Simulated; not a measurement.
# AlAs: the cost of one run

Program: an electronic-structure code. Level of theory: DFT PBE, scalar-relativistic, plane waves, PAW. These are calculated values, not measurements.

### Step 1. The structure to begin with

Symmetry: P6_3mc, No. 186, hexagonal system. Conventional cell: a = 4.002 Å, b = 4.002 Å, c = 6.578 Å, α = 90.00°, β = 90.00°, γ = 120.00°. Al (site symmetry 3m) is surrounded by 4 As at 2.45 to 2.46 Å. As (site symmetry 3m) has 4 Al at 2.45 to 2.46 Å as nearest neighbours.

As a file:

```
CELL_PARAMETERS angstrom
4.00239 0.00000 0.00000
-2.00120 3.46617 0.00000
0.00000 0.00000 6.57780
ATOMIC_POSITIONS crystal
Al 0.33333 0.66667 0.00068
Al 0.66667 0.33333 0.50068
As 0.33333 0.66667 0.37532
As 0.66667 0.33333 0.87532
```

Source of the structure: the Materials Project (structure only).

### Step 2. A first look at the start

File input.yaml:

```yaml
crystal:
  lattice:
    - [4.002394052, 0.0, 0.0]
    - [-2.001197026, 3.466174925, 0.0]
    - [0.0, 0.0, 6.577805]
  atoms:
    - { symbol: Al, position: [0.33333333, 0.66666667, 0.000683] }
    - { symbol: Al, position: [0.66666667, 0.33333333, 0.500683] }
    - { symbol: As, position: [0.33333333, 0.66666667, 0.375317] }
    - { symbol: As, position: [0.66666667, 0.33333333, 0.875317] }
basis:
  ecutwfc: 420
kpoints:
  mp_grid: { grid: [6, 6, 4] }
hamiltonian:
  xc: pbe
scf:
  occupations: { method: gaussian, width: 0.1 }
output:
  forces: true
  stress: true
  eigenvalues: true
```

Launch:

```
$ dft run input.yaml --threads 4 --pin off --max-ram 5120MiB --backend cpu --events-out ev --progress --plain --runs-dir out
```

Q: Estimate wall time and peak memory on 4 threads of an x86-64 CPU, shared host.

About 1.4 s, with a peak of 0.41 GiB.
